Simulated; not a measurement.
# CaIrO3 (P2_1/m): relaxation of the atoms with PBE

Aim: the relaxation of the atoms of CaIrO3 with PBE.

Everything below comes from runs of the program. Logs are shortened: lines on timing, memory, paths and dates and some standing lists are left out, and cuts for length are marked.

**1. The cell of the first run**

It takes space group P2_1/m (No. 11, monoclinic). The conventional cell has a = 3.147 Å, b = 7.302 Å, c = 5.164 Å, α = 90.00°, β = 107.16°, γ = 90.00°. Around Ir (site symmetry -1) lie 6 O at 1.97 to 2.06 Å. Ca (site symmetry m) is surrounded by 8 O at 2.32 to 2.51 Å. O (site symmetry 1) has 2 Ir at 2.04 to 2.06 Å as nearest neighbours. O (site symmetry m) is surrounded by 2 Ir at 1.97 Å.

**2. Relaxation of the atoms, PBE (strained by +1 %)**

Input file input.yaml:

```yaml
crystal:
  lattice:
    - [1.5486275, -4.9266335, 0.0]
    - [1.5979725, 4.9423665, 0.0]
    - [0.0, 0.0, 7.3019]
  atoms:
    - { symbol: Ir, position: [0.0, 0.0, 0.0] }
    - { symbol: Ir, position: [0.0, 0.0, 0.5] }
    - { symbol: Ca, position: [0.7502, 0.2498, 0.25] }
    - { symbol: Ca, position: [0.2498, 0.7502, 0.75] }
    - { symbol: O, position: [0.6276, 0.3724, 0.5505] }
    - { symbol: O, position: [0.3724, 0.6276, 0.0505] }
    - { symbol: O, position: [0.3724, 0.6276, 0.4495] }
    - { symbol: O, position: [0.6276, 0.3724, 0.9495] }
    - { symbol: O, position: [0.0756, 0.9244, 0.25] }
    - { symbol: O, position: [0.9244, 0.0756, 0.75] }
hamiltonian:
  xc: pbe
  pseudopotentials: { kind: paw }
kpoints:
  mp_grid: { grid: [7, 7, 3] }
scf:
  occupations: { method: fermi_dirac, width: 0.05 }
output:
  forces: true
  stress: true
  eigenvalues: true
relax:
  f_tol: 0.01
  max_steps: 40
```

Potentials or basis: built-in PAW.

On the command line:

```bash
$ dft run input.yaml --threads 4 --pin off --max-ram 11264MiB --backend cpu --events-out ev --progress --plain --runs-dir out
```

The log of the run:

```text
Warning: output.stress: scf.convergence.dr2_threshold = 1e-7 eV (the SCF's general default) is looser than the 1e-9 eV advised for a printed stress (1e-10 eV for each atom of the cell: 10). What an SCF threshold leaves in a stress goes as its square root, and in the free energy as the threshold itself, and one threshold admits the most on a small cell: of the crystals measured, under no hybrid functional and no lock of the moments, on runs that ended without the residual-converged pass, on stresses that held no estimate of that error, the worst erred by over 100 MPa in a component at 1e-7 eV an atom and by under 5 at 1e-10. Every solve of this run answers to scf.convergence.dr2_threshold, and the tensor of one is reported: a single SCF on the reported geometry and on this run's grids (its basis.xc_grid and basis.ecutrho_ratio typed), with scf.convergence.dr2_threshold at 1e-9 eV or tighter, prints it and tightens no other solve. Else set scf.convergence.dr2_threshold to 1e-9 eV or tighter. The threshold is an SCF's pass mark: one that does not reach it within its budget of iterations ends unconverged, or closes short of it on a stop that the run arms, and scf.convergence.dr2_threshold's page says what that costs each kind of run
Warning: RAYON_NUM_THREADS=4 ignored (pool sized by the plan → 4); use --threads N
Engine: dft, aarch64-unknown-linux-gnu
Pseudopotentials: kind: paw
Pseudopotential: Ir, paw, valence charge 17, recommended cutoff 420 eV (normal), Ir.paw
Pseudopotential: Ca, paw, valence charge 10, recommended cutoff 420 eV (normal), Ca.paw
Pseudopotential: O, paw, valence charge 6, recommended cutoff 420 eV (normal), O.paw
Functional definition: PBE
  parameter kappa = 0.804
  parameter beta = 0.06672455060314922
  exchange = pbe_x(kappa = kappa, mu = beta*pi^2/3)
  correlation = pbe_c(beta = beta)
Crystal: 10 atoms, lattice volume = 113.373 Å³
Basis set: ecut = 420 eV, 2211 PW (Γ), exchange–correlation on 72×72×100 points (8 copies of the dense FFT grid, shifted against one another)
Bands: 55, of which v1, the nominal top of the filled ones, is band 45 counted from 1 (44 counted from 0)
Symmetry: 4 space group operations
Space group: P21/m (ITA 11), of the structure as read, at distance tolerance 4.8e-5 Å
k-points: 50 of 147
Non-local potential: Ir, projectors of the file, l = 0: 3, l = 1: 2, l = 2: 2, l = 3: 1
Non-local potential: Ca, projectors of the file, l = 0: 3, l = 1: 2, l = 2: 2
Non-local potential: O, projectors of the file, l = 0: 2, l = 1: 2, l = 2: 1
PAW form: soft (Blöchl's): semilocal exchange-correlation on the pseudo side does not see the compensation charge
PAW one-centre angular grid: Ir, 590 points (default); XC on 64 Gauss nodes
PAW one-centre angular grid: Ca, 110 points (default); XC on 64 Gauss nodes
PAW one-centre angular grid: O, 110 points (default); XC on 64 Gauss nodes
Initial density: superposition of atomic densities (neutral atoms: chi_scale 0, normalization atom), corrected by the library's trained network
Initial wavefunctions: pseudopotential atomic-orbital guess
Functional: x = pbe(κ = 0.804, μ = 0.2195149727645171), c = pbe(β = 0.06672455060314922)
SCF iter   1: F=—  HF=-30910.869666 eV  |F-HF|=—  |Δ(HF+E_count)|=         —  Δρ=6.02e-3  dr2=3.18e-2  ethr=1.77e-3  ⟨swp⟩=6.7  Hψ=10880  notcnv=0  defer=82
preconditioner: auto → Kerker (q_TF=auto, 2.625 Å⁻¹)  [metal: Δε(μ)=0.001 eV  Ē_g=13.491 eV  σ=0.050 eV  W_gap=0.00  n_scr=30 (ndim 8)  ℏωp=29.2 eV  f_vac=0.002  D(μ)=8.26/eV (n_scr^D=84)]
SCF iter   2: F=—  HF=-30910.868876 eV  |F-HF|=—  |Δ(HF+E_count)|=   7.90e-4  Δρ=2.54e-3  dr2=6.97e-3  ethr=3.53e-5  ⟨swp⟩=1.4  Hψ=3406  notcnv=0  defer=217
SCF iter   3: F=—  HF=-30910.868816 eV  |F-HF|=—  |Δ(HF+E_count)|=   6.05e-5  Δρ=6.15e-4  dr2=5.58e-4  ethr=7.75e-6  ⟨swp⟩=2.8  Hψ=3992  notcnv=0  defer=217
SCF iter   4: F=—  HF=-30910.868871 eV  |F-HF|=—  |Δ(HF+E_count)|=   5.54e-5  Δρ=2.12e-4  dr2=8.71e-5  ethr=6.20e-7  ⟨swp⟩=2.1  Hψ=3650  notcnv=0  defer=217
SCF iter   5: F=—  HF=-30910.868852 eV  |F-HF|=—  |Δ(HF+E_count)|=   1.95e-5  Δρ=6.18e-5  dr2=5.61e-6  ethr=9.68e-8  ⟨swp⟩=2.1  Hψ=3557  notcnv=0  defer=217
SCF iter   6: F=-30910.868852 eV  HF=-30910.868852 eV  |F-HF|=1.20e-7  |Δ(HF+E_count)|=   2.68e-7  Δρ=1.92e-5  dr2=5.81e-7  ethr=2.78e-9  ⟨swp⟩=10.8  Hψ=12621  notcnv=0
SCF 1 converged in 6 iterations: F = -30910.868852 eV  dr2 = 5.81e-7
relax step   1: F+E_penalty+E_count = -30910.86885196 eV  Δ(F+E_penalty+E_count) = +0.000e0 eV  max|allowed force component| = 1.337e-1 eV/Å  Δτ_max = 0.0000 Å  (6 SCF iters, dr2 threshold 2.50e-6 eV, accepted)
[... 49 lines left out ...]
iter 4 did not close the SCF: its close was put off for the readings that it lacked (scf_convergence_deferred on its scf_iter line)
SCF iter   4: F=-30910.875110 eV  HF=-30910.875110 eV  |F-HF|=5.82e-11  |Δ(HF+E_count)|=  3.86e-10  Δρ=4.47e-7  dr2=7.47e-11  ethr=1.00e-12  ⟨swp⟩=2.0  Hψ=3821  notcnv=0
iter 5 did not close the SCF: its close was put off for the readings that it lacked (scf_convergence_deferred on its scf_iter line)
SCF iter   5: F=-30910.875110 eV  HF=-30910.875110 eV  |F-HF|=3.64e-11  |Δ(HF+E_count)|=  2.91e-11  Δρ=2.17e-7  dr2=1.70e-11  ethr=1.00e-12  ⟨swp⟩=1.0  Hψ=2520  notcnv=0
iter 6 did not close the SCF: its close was put off for the readings that it lacked (scf_convergence_deferred on its scf_iter line)
SCF iter   6: F=-30910.875110 eV  HF=-30910.875110 eV  |F-HF|=1.09e-11  |Δ(HF+E_count)|=  4.00e-11  Δρ=7.54e-8  dr2=2.35e-12  ethr=1.00e-12  ⟨swp⟩=1.0  Hψ=2520  notcnv=0
SCF iter   7: F=-30910.875110 eV  HF=-30910.875110 eV  |F-HF|=1.46e-11  |Δ(HF+E_count)|=  3.64e-12  Δρ=3.61e-8  dr2=6.10e-13  ethr=1.00e-12  ⟨swp⟩=1.0  Hψ=5470  notcnv=0
SCF 6 converged in 7 iterations: F = -30910.875110 eV  dr2 = 6.10e-13
relax step   6: F+E_penalty+E_count = -30910.87511020 eV  Δ(F+E_penalty+E_count) = -1.637e-10 eV  max|allowed force component| = 2.078e-3 eV/Å  Δτ_max = 0.0000 Å  (7 SCF iters, accepted)
SCF converged after 7 iterations
Free energy (F): -30910.875110 eV
Harris-Foulkes:  -30910.875110 eV  (|F-HF|=1.46e-11)
Internal energy: -30910.808201 eV  (E = F + TS)
E sigma→0 (E₀):  -30910.841656 eV
Entropy (-TS):   -0.066909 eV (-6.691 meV/atom)
Fermi energy:    12.838280 eV
--- Per-component energies (eV) ---
  E_band       = -625.782985
  E_kinetic    = 2855.597068
  E_local      = -6389.339637  (includes V_loc(G=0)·N_el)
  E_nonlocal   = 562.010634
  E_hartree    = 2329.498979
  E_xc         = -1253.252618
  E_vxc        = -1507.823796  (∫ρ·V_xc dr)
  E_paw        = -21110.988226  (= ΣΔE_a)
  E_vpaw       = -805.240149  (= ΣTr[D̂ρ^β])
  E_aug_tail   = 0.014918  (compensation charges beyond the density's cutoff)
  E_ewald      = -7904.349318
  E_smearing   = -0.066909  (= −TS)
  E_closure    = -0.000000  (closes the sum)
  Σ components = -30910.875110   (vs F -30910.875110, Δ=0.00e0)
--- Forces (eV/Å), atoms counted from 1 ---
  atom   1  Ir     0.00000000    -0.00000000     0.00000000
  atom   2  Ir     0.00000000     0.00000000     0.00000000
  atom   3  Ca     0.00178270    -0.00049084     0.00000000
  atom   4  Ca    -0.00178270     0.00049084    -0.00000000
  atom   5  O      0.00073343    -0.00196150     0.00114938
  atom   6  O     -0.00073343     0.00196150     0.00114938
  atom   7  O     -0.00073343     0.00196150    -0.00114938
  atom   8  O      0.00073343    -0.00196150    -0.00114938
  atom   9  O      0.00026471    -0.00207839    -0.00000000
  atom  10  O     -0.00026471     0.00207839     0.00000000
  max |Σ_I F_I| component: 8.67e-19 eV/Å
--- Stress (GPa, compression-positive) ---
        7.602473      -0.632660       0.000000
       -0.632660       1.752648      -0.000000
        0.000000      -0.000000       2.758620
  P = ⅓ Tr σ = 4.0379 GPa (40.379 kbar)
--- Band table (eV; the first three rows and the last of 50) ---
  k-point 0: bands = ["-80.1249", "-80.1246", "-37.1320", "-37.1102", "-37.0614", "-37.0602", "-36.7815", "-36.7778", "-26.6308", "-26.6177", "-8.2967", "-8.1469", "-8.0641", "-7.6572", "-7.4360", "-7.4173", "-6.8861", "-5.6440", "-5.6161", "-5.5035", "-4.9776", "-4.7748", "4.6357", "5.3766", "5.9026", "5.9705", "5.9800", "6.4621", "7.8234", "8.0579", "8.5341", "8.5902", "8.6261", "8.8492", "9.1118", "9.5215", "10.3761", "10.4861", "10.6159", "10.7411", "10.7866", "11.1278", "11.4231", "12.7435", "12.7514", "13.1442", "15.5130", "15.8915", "16.2161", "16.5791", "17.0633", "17.1249", "17.8756", "18.2768", "18.5082"]
  k-point 1: bands = ["-80.1248", "-80.1247", "-37.1266", "-37.1157", "-37.0612", "-37.0605", "-36.7807", "-36.7788", "-26.6276", "-26.6210", "-8.1801", "-8.1226", "-8.0806", "-7.8839", "-7.4312", "-7.4219", "-6.5838", "-6.0301", "-5.5466", "-5.4173", "-4.9272", "-4.8280", "5.2403", "5.5025", "5.7693", "5.9728", "5.9776", "6.6698", "6.7393", "7.4762", "8.2532", "8.6696", "8.9778", "9.5149", "9.5463", "9.6253", "9.7698", "9.9234", "10.5575", "10.5908", "11.2686", "11.4065", "11.7414", "12.7331", "12.8496", "12.9924", "15.6234", "15.9655", "16.1328", "16.2126", "17.2741", "17.4777", "17.9742", "18.3323", "18.4131"]
  k-point 2: bands = ["-80.1244", "-80.1241", "-37.1309", "-37.1094", "-37.0807", "-37.0791", "-36.7787", "-36.7750", "-26.6162", "-26.6044", "-8.2045", "-8.1044", "-8.0145", "-7.6762", "-7.6448", "-7.6401", "-6.5405", "-5.6807", "-5.5636", "-5.4045", "-5.0803", "-4.9183", "4.6750", "5.7355", "6.1666", "6.1897", "6.3000", "6.5118", "7.1604", "7.8071", "8.1617", "8.4561", "8.6299", "8.7746", "9.2258", "9.4853", "9.7087", "9.7546", "10.2376", "10.4236", "11.7189", "11.8024", "12.0058", "12.5080", "12.5621", "13.1193", "15.4586", "15.6669", "15.8734", "16.6497", "17.5649", "17.7767", "18.1488", "18.6185", "18.8249"]
  k-point 49: bands = ["-80.1231", "-80.1230", "-37.1295", "-37.1263", "-37.1167", "-37.1083", "-36.7714", "-36.7696", "-26.5805", "-26.5767", "-8.1554", "-8.1164", "-7.9475", "-7.8458", "-7.8357", "-7.6764", "-5.9301", "-5.6328", "-5.4902", "-5.3884", "-5.2742", "-5.2398", "5.3662", "6.3643", "6.4488", "6.5266", "6.6559", "6.7133", "6.9211", "7.1735", "7.2613", "7.5286", "7.8552", "7.9795", "9.4306", "9.5775", "9.7627", "9.9592", "10.1618", "10.3051", "12.0112", "12.1189", "12.2185", "12.3288", "12.5338", "12.8677", "15.2043", "15.2380", "15.8218", "16.6890", "18.3628", "18.6151", "18.9143", "18.9993", "19.2351"]
--- Relaxed structure (6 steps of the walk, 6 accepted, 0 SCFs on fresh bases) ---
  F+E_penalty+E_count = -30910.87511020 eV   max|allowed force component| = 2.078e-3 eV/Å
  atoms:
    - { symbol: Ir, position: [1.0151192163332537e-19, 1.187383023025419e-19, 1.633304194434401e-20] }
    - { symbol: Ir, position: [1.015119216333255e-19, 1.18738302302542e-19, 0.5] }
    - { symbol: Ca, position: [0.7510576839651847, 0.24840210048676115, 0.25] }
    - { symbol: Ca, position: [0.24894231603481526, 0.7515978995132389, 0.75] }
    - { symbol: O, position: [0.6290868672017886, 0.37565489989956297, 0.5501782866322258] }
    - { symbol: O, position: [0.3709131327982115, 0.6243451001004369, 0.050178286632225615] }
    - { symbol: O, position: [0.3709131327982115, 0.6243451001004369, 0.44982171336777443] }
    - { symbol: O, position: [0.6290868672017886, 0.37565489989956297, 0.9498217133677743] }
    - { symbol: O, position: [0.07264487731861519, 0.9187617003896738, 0.25] }
    - { symbol: O, position: [0.9273551226813848, 0.08123829961032625, 0.75] }
```

It took 21 s on 4 threads of Arm Neoverse V2, shared host; peak memory 0.62 GiB.

What came out:

```yaml
Free_energy: -30910.8751 eV
Energy_gained_by_relaxing: 0.6 meV/atom
Ionic_steps: 6
Pressure_after_relaxing: 4.0 GPa
Band_gap_on_the_k_mesh: none (metal or under the smearing width)
```

Forces in eV/Å, atoms in the order of the input:
```
Ir   0.000  0.000  0.000
Ir   0.000  0.000  0.000
Ca   0.002  0.000  0.000
Ca  -0.002  0.000  0.000
O    0.001 -0.002  0.001
O   -0.001  0.002  0.001
O   -0.001  0.002 -0.001
O    0.001 -0.002 -0.001
O    0.000 -0.002  0.000
O    0.000  0.002  0.000
```

Stress tensor (GPa, compression positive):
```
 7.60 -0.63  0.00
-0.63  1.75  0.00
 0.00  0.00  2.76
```

Step by step:
```tsv
step	energy change (eV)	largest force (eV/Å)
1	0.0000	0.1722
2	-0.0054	0.0489
3	-0.0061	0.0275
4	-0.0062	0.0203
5	-0.0063	0.0024
6	-0.0063	0.0024
```

Final structure:
```
CELL_PARAMETERS angstrom
1.54863 -4.92663 0.00000
1.59797 4.94237 0.00000
0.00000 0.00000 7.30190
ATOMIC_POSITIONS crystal
Ir 0.00000 0.00000 0.00000
Ir 0.00000 0.00000 0.50000
Ca 0.75106 0.24840 0.25000
Ca 0.24894 0.75160 0.75000
O 0.62909 0.37565 0.55018
O 0.37091 0.62435 0.05018
O 0.37091 0.62435 0.44982
O 0.62909 0.37565 0.94982
O 0.07264 0.91876 0.25000
O 0.92736 0.08124 0.75000
```

Caveat: the pressure holds a Pulay correction of +0.7 GPa for the finite cutoff; the thresholds are loose for stress.
